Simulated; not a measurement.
## NaScO₂ under strains and displacements

Level of theory: DFT PBEsol, scalar-relativistic, plane waves, PAW.

Plane waves to 420 eV, a k mesh through Γ of 9×9×9 on the computed 4-atom cell and Gaussian smearing (0.02 eV); no spin polarisation.

Reference cell:

```xyz
4
Lattice="1.5830 0.9139 5.4233 -1.5830 0.9139 5.4233 0.0000 -1.8279 5.4233" Properties=species:S:1:pos:R:3 pbc="T T T"
Na    0.0000    0.0000    8.1350
Sc    0.0000    0.0000    0.0000
O     0.0000    0.0000    4.2627
O     0.0000    0.0000   12.0073
```

Each variant moves atoms of this cell by the vectors given, if any (Å), and then applies a symmetric strain (tensor components, Cartesian axes). The reference cell isn't relaxed at this level. Energies are per atom at zero smearing, counted from the lowest variant. Pressure is positive in compression.

1. strain (xx yy zz yz xz xy, %) 1.42 1.42 7.42 0.00 0.00 0.00; moves: O3 (0.000, 0.000, -0.085); O4 (0.000, 0.000, 0.085)
2. no strain; moves: O3 (0.295, -0.193, 0.129)
3. strain (xx yy zz yz xz xy, %) -2.12 -2.12 -0.62 0.00 0.00 0.00; moves: O3 (0.000, 0.000, -0.354); O4 (0.000, 0.000, 0.354)
4. no strain; moves: Sc2 (0.034, -0.024, 0.017)
5. no strain; moves: O4 (0.000, 0.045, 0.000)
6. strain (xx yy zz yz xz xy, %) -1.35 -1.35 7.65 0.00 0.00 0.00; moves: O3 (0.000, 0.000, 0.085); O4 (0.000, 0.000, -0.085)

| variant | ΔE (meV/atom) | P (GPa) | largest force (eV/Å) | gap on mesh (eV) | space group |
| --- | --- | --- | --- | --- | --- |
| 1 | 198.2 | -16.63 | 2.82 | 2.86 | R-3m |
| 2 | 72.5 | 2.36 | 2.09 | 3.99 | P1 |
| 3 | 592.4 | -5.42 | 5.75 | 1.70 | R-3m |
| 4 | 0.2 | -5.08 | 1.11 | 3.76 | P1 |
| 5 | 0.0 | -5.11 | 1.02 | 3.70 | Cm |
| 6 | 19.1 | -5.04 | 0.33 | 3.83 | R-3m |

An odd mesh misses points on the zone edge, so a gap read on it can be too wide.

Run times: 6 timed runs behind this (PBEsol single point; inputs of 4 atoms) took 6.5 to 59 s of wall time each (median 17 s), on one thread (processor not recorded). Launch command: `dft run input.yaml --threads 1 --pin off --max-ram 1331MiB --backend cpu --events-out ev --progress --plain --runs-dir out`. The program was a development build.
